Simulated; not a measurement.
# TiRh: stress in a strained cell

TiRh is deformed so: z strained by -2 % at fixed volume. What stress and forces result, by LAPW, PAW and all-electron datasets made for the crystal?

Method: DFT PBE, scalar-relativistic.

1 further run of the same task is left out (it didn't finish). Runs told in other sessions of the task aren't counted.

## 1. The starting structure

Symmetry: P4/mmm, No. 123, tetragonal system. Conventional cell: a = 2.988 Å, b = 2.988 Å, c = 3.350 Å, α = 90.00°, β = 90.00°, γ = 90.00°. Ti (site symmetry 4/mmm) has 8 Rh at 2.70 Å and 4 Ti at 2.99 Å in its first shell of neighbours. Around Rh (site symmetry 4/mmm) lie 8 Ti at 2.70 Å and 4 Rh at 2.99 Å.

Coordinates:

```
CELL_PARAMETERS angstrom
2.98800 0.00000 0.00000
0.00000 2.98800 0.00000
0.00000 0.00000 3.35000
ATOMIC_POSITIONS crystal
Ti 0.50000 0.50000 0.50000
Rh 0.00000 0.00000 0.00000
```

Atoms are numbered in the order of the input: Ti1, Rh2.

## 2. The deformed structure

Space group P4/mmm before, P4/mmm after.

## 3. All-electron LAPW

File input.yaml:

```yaml
crystal:
  lattice:
    - [3.0183358033, 0.0, 0.0]
    - [0.0, 3.0183358033, 0.0]
    - [0.0, 0.0, 3.283]
  atoms:
    - { symbol: Ti, position: [0.5, 0.5, 0.5] }
    - { symbol: Rh, position: [0.0, 0.0, 0.0] }
kpoints:
  mp_grid: { grid: [11, 11, 10] }
scf:
  occupations: { method: fermi_dirac, width: 0.05 }
hamiltonian:
  xc: pbe
  pseudopotentials: { kind: all_electron, lapw: { basis_error: 0.001 } }
output:
  forces: true
  stress: true
  eigenvalues: true
```

On the command line:

```sh
dft run input.yaml --threads 1 --pin off --max-ram 2048MiB --backend cpu --events-out ev --progress --plain --runs-dir out
```

## 4. Frozen-core PAW

Changes to input.yaml since step 3:

```diff
@@ -14,3 +14,3 @@
   xc: pbe
-  pseudopotentials: { kind: all_electron, lapw: { basis_error: 0.001 } }
+  pseudopotentials: { kind: paw }
 output:
@@ -19 +19,2 @@
   eigenvalues: true
+  efg: { contact_densities: true }
```

## 5. Datasets made for this crystal

Changes to input.yaml since step 4:

```diff
@@ -14,3 +14,3 @@
   xc: pbe
-  pseudopotentials: { kind: paw }
+  pseudopotentials: { kind: all_electron, datasets: crystal }
 output:
```

(Steps that only read results are left out.)

**Question.** What will these runs give? Wanted: pressure; largest shear or deviatoric stress.

As calculated:

| quantity | value |
| --- | --- |
| pressure | LAPW 0.70, PAW 0.72, crystal datasets 0.70 GPa |
| largest shear or deviatoric stress (LAPW) | 3.06 GPa |

What this shows: The largest part of the stress beyond the pressure is 3.06 GPa in size, in the zz component; the atoms are carried along and not relaxed. No run of the undeformed cell stands beside it, so pressure and stress hold what the given cell had before the change, as far as its symmetry allows. PAW: stress within 0.03 GPa of LAPW. Crystal datasets: stress within 0.01 GPa of LAPW.

Time and hardware: 3 timed runs behind this (inputs of 2 atoms) took 6.5 to 37 s of wall time each, on one thread of Arm Neoverse V1. The hosts were shared, so the times are rough. The program was a development build.
